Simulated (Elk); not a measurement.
## Moving the volume of the cell in Pb

```
CELL_PARAMETERS angstrom
3.48000 0.00000 0.00000
-1.74000 3.01377 0.00000
0.00000 0.00000 5.59000
ATOMIC_POSITIONS crystal
Pb 0.66667 0.33333 0.75000
Pb 0.33333 0.66667 0.25000
```

This isn't the form of Pb at room conditions, which is fcc.

Kept alike: task band structure; functional PBEsol; k mesh 9 × 9 × 5; occupations fermi-dirac, width 0.05 eV; no spin polarisation. Program: Elk, all-electron APW+lo. The mesh is that of the run's cell of 2 atoms. No spin-orbit coupling.

```csv
"volume of cell, f (times the cell shown)",free energy over the lowest row (meV/atom)
0.85,171.76
0.9,75.35
0.95,20.69
1,0.00
1.05,1.02
1.1,19.47
```

The cell shown is the unstrained one; x, y and z are its Cartesian axes; atoms keep their fractions. For a metal such a mesh leaves the last digits unconverged.

The free energy is lowest at 1, and 171.76 meV an atom higher at 0.85.

Timing: 6 timed runs behind this (PBEsol band structure; inputs of 2 atoms) needed 26 to 28 s of wall time each (median 27 s), on 2 threads of Arm Neoverse V2. Launch command: `OMP_NUM_THREADS=2 elk`. The hosts were shared, so the times are rough.
